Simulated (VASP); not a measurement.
VASP inputs for Cu2Se (strained measured structure)

INCAR

```
IBRION = -1
NBANDS = 21
METAGGA = R2SCAN
ISIF = 2
LWAVE = .FALSE.
NELM = 120
ALGO = Normal
LASPH = .TRUE.
ISMEAR = -1
EDIFF = 1E-7
ENCUT = 520
PREC = Accurate
LREAL = .FALSE.
NSW = 0
SIGMA = 0.02
LCHARG = .FALSE.
```

KPOINTS

```
KPOINTS created by Atomic Simulation Environment
0
Gamma
8 8 8
0 0 0
```

KPOINTS_OPT

```
special points
7
Reciprocal
0.0000000000 0.0000000000 0.0000000000 1
-0.5000000000 -0.5000000000 0.0000000000 1
-0.3750000000 -0.3750000000 0.2500000000 1
-0.3750000000 0.0000000000 0.3750000000 1
0.0000000000 0.0000000000 0.5000000000 1
-0.5000000000 -0.2500000000 0.2500000000 1
0.0000000000 0.1536460000 -0.1536460000 1
```

POSCAR

```
Cu Se
 1.0000000000000000
     0.0000000000000000    3.0056814075000000    3.0056814075000000
     3.0056814075000000    0.0000000000000000    3.0056814075000000
     3.0056814075000000    3.0056814075000000    0.0000000000000000
 Cu  Se
   2   1
Cartesian
  1.5028407037500000  1.5028407037500000  1.5028407037500000
  3.0056814075000000  3.0056814075000000  3.0056814075000000
  0.0000000000000000  0.0000000000000000  0.0000000000000000
```

VASP ran with the recommended PBE PAW datasets (28 valence electrons in the cell).

Q: What does this run give?

A: gap between bands v and c -0.13 eV (bands overlap: a metal); least direct gap 0.00 eV; pressure -9.7 GPa.

Band v is the last that the valence electrons fill when counted band by band, and c is the next. Levels in eV from the top of v:

| point | v−1 | v | c | c+1 |
| --- | --- | --- | --- | --- |
| Γ | -0.13 | -0.13 | -0.13 | 5.79 |
| X | -1.27 | -1.27 | 0.30 | 3.90 |
| K | -1.29 | -1.08 | 1.45 | 4.49 |
| L | -0.11 | -0.11 | 1.28 | 4.43 |
| W | -1.30 | -1.26 | 2.74 | 4.41 |

Run time: the r2SCAN single point behind this (3 atoms in its input) took 2 min (wall time) on one MPI rank of Intel Xeon Platinum 8488C. Launch command: `mpirun -np 1 vasp_std`. The host was shared with other jobs, which can slow a run.
